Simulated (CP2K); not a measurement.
Set up this calculation in CP2K 2026.2, as the native input.

| Quantity | Value |
| --- | --- |
| Task | single point |
| Functional | LDA |
| Potentials or basis | GTH_POTENTIALS Cr GTH-PADE-q14, N GTH-PADE-q5; TZVP-MOLOPT-SR-GTH, TZVP-MOLOPT-PBE-GTH basis |
| Density cutoff | 6803 eV |
| k mesh | 10 × 10 × 10 |
| Occupations | gaussian, width 0.1 eV |
| Spin | collinear spin, ferromagnetic start |
| Starting moments | [3.0, 0.0] μB |
| SCF solver | diagonalisation with k points |
| Quickstep method | GPW |
| EPS_DEFAULT | 1.0E-10 |
| EPS_SCF | 1.0E-6 |
| MAX_SCF | 150 |
| SCF_GUESS | ATOMIC |
| k points reduced by the point group | yes |
| Mesh centred on Gamma | yes |
| CHOLESKY | OFF |
| EPS_EIGVAL | 1.0E-7 |
| MIXING METHOD | PULAY_MIXING |
| MIXING ALPHA | 0.4 |
| NBUFFER | 6 |
| NGRIDS | 5 |
| Basis sets | Cr TZVP-MOLOPT-SR-GTH-q14, N TZVP-MOLOPT-PBE-GTH-q5 |
| Potentials | Cr GTH-PADE-q14 of GTH_POTENTIALS, N GTH-PADE-q5 of GTH_POTENTIALS |
| MULTIPLICITY of the start | 4 |
| ADDED_MOS | [13, 16] |
| REL_CUTOFF (Ry) | 60 Ry |
| MIXING BETA (1/bohr) | 1.5 1/bohr |
| CUTOFF of the grids | 500 Ry |

CrN:

```xyz
2
Lattice="3.1111 0.0000 0.0000 1.5555 2.6943 0.0000 1.5555 0.8981 2.5402" Properties=species:S:1:pos:R:3 pbc="T T T"
Cr    4.6666    2.6943    1.9051
N     0.0000    0.0000    0.0000
```

The cell comes from a database or a generator and needn't be the stable form of this composition.

One way to write it, as run:

crn_scf.inp

```
&GLOBAL
  PROJECT crn_scf
  RUN_TYPE ENERGY_FORCE
  PRINT_LEVEL LOW
&END GLOBAL
&FORCE_EVAL
  METHOD QS
  STRESS_TENSOR ANALYTICAL
  &DFT
    BASIS_SET_FILE_NAME BASIS_MOLOPT_UCL
    BASIS_SET_FILE_NAME BASIS_MOLOPT_UZH
    POTENTIAL_FILE_NAME GTH_POTENTIALS
    UKS T
    MULTIPLICITY 4
    &MGRID
      CUTOFF 500
      REL_CUTOFF 60
      NGRIDS 5
    &END MGRID
    &QS
      METHOD GPW
      EPS_DEFAULT 1.0E-10
    &END QS
    &KPOINTS
      SCHEME MONKHORST-PACK 10 10 10
      GAMMA_CENTERED T
      SYMMETRY T
      SYMMETRY_BACKEND SPGLIB
    &END KPOINTS
    &SCF
      SCF_GUESS ATOMIC
      EPS_SCF 1.0E-6
      MAX_SCF 150
      ADDED_MOS 13 16
      CHOLESKY OFF
      EPS_EIGVAL 1.0E-7
      &DIAGONALIZATION ON
        ALGORITHM STANDARD
      &END DIAGONALIZATION
      &MIXING ON
        METHOD PULAY_MIXING
        ALPHA 0.4
        BETA 1.5
        NBUFFER 6
      &END MIXING
      &SMEAR ON
        METHOD GAUSSIAN
        SIGMA [eV] 0.1
      &END SMEAR
    &END SCF
    &XC
      &XC_FUNCTIONAL
        &LDA_X
        &END LDA_X
        &LDA_C_PW
        &END LDA_C_PW
      &END XC_FUNCTIONAL
    &END XC
    &PRINT
      &KPOINTS ON
      &END KPOINTS
      &MULLIKEN ON
      &END MULLIKEN
      &MO ON
        ENERGIES T
        OCCUPATION_NUMBERS T
        &EACH
          QS_SCF 0
        &END EACH
        ADD_LAST NUMERIC
      &END MO
    &END PRINT
  &END DFT
  &SUBSYS
    &CELL
      ABC 3.1110693300 3.1110693300 3.1110693300
      ALPHA_BETA_GAMMA 59.9999999997 60.0000000003 59.9999999999
      PERIODIC XYZ
    &END CELL
    &COORD
      SCALED
      Cr  0.7500000000 0.7500000000 0.7500000000
      N   0.0000000000 0.0000000000 0.0000000000
    &END COORD
    &KIND Cr
      BASIS_SET TZVP-MOLOPT-SR-GTH-q14
      POTENTIAL GTH-PADE-q14
      MAGNETIZATION 3.0
    &END KIND
    &KIND N
      BASIS_SET TZVP-MOLOPT-PBE-GTH-q5
      POTENTIAL GTH-PADE-q5
    &END KIND
    &PRINT
      &ATOMIC_COORDINATES ON
      &END ATOMIC_COORDINATES
      &CELL ON
      &END CELL
    &END PRINT
  &END SUBSYS
  &PRINT
    &FORCES ON
    &END FORCES
    &STRESS_TENSOR ON
    &END STRESS_TENSOR
  &END PRINT
&END FORCE_EVAL
```

Potentials or basis: GTH_POTENTIALS Cr GTH-PADE-q14, N GTH-PADE-q5; TZVP-MOLOPT-SR-GTH, TZVP-MOLOPT-PBE-GTH basis.

Command:

```sh
$ OMP_NUM_THREADS=1 cp2k.psmp -i crn_scf.inp -o crn_scf.out
```

Results of the run:

```
Pressure         : -14.3 GPa
Net moment       : 1.92 μB per cell
Absolute moment  : 2.15 μB per cell
Site moments     : Cr +2.11; N -0.19 μB
Mulliken charges : Cr +0.60; N -0.60 e
```

Caveat: Mulliken charges move with the basis; the basis of atomic orbitals isn't converged, which shifts pressures, moduli and gaps; a cell with one magnetic atom can't hold antiferromagnetic order, which such compounds often take.

Run time: 2.8 min on 1 thread of Arm Neoverse V1, with other jobs on the host, peak memory 0.33 GiB.
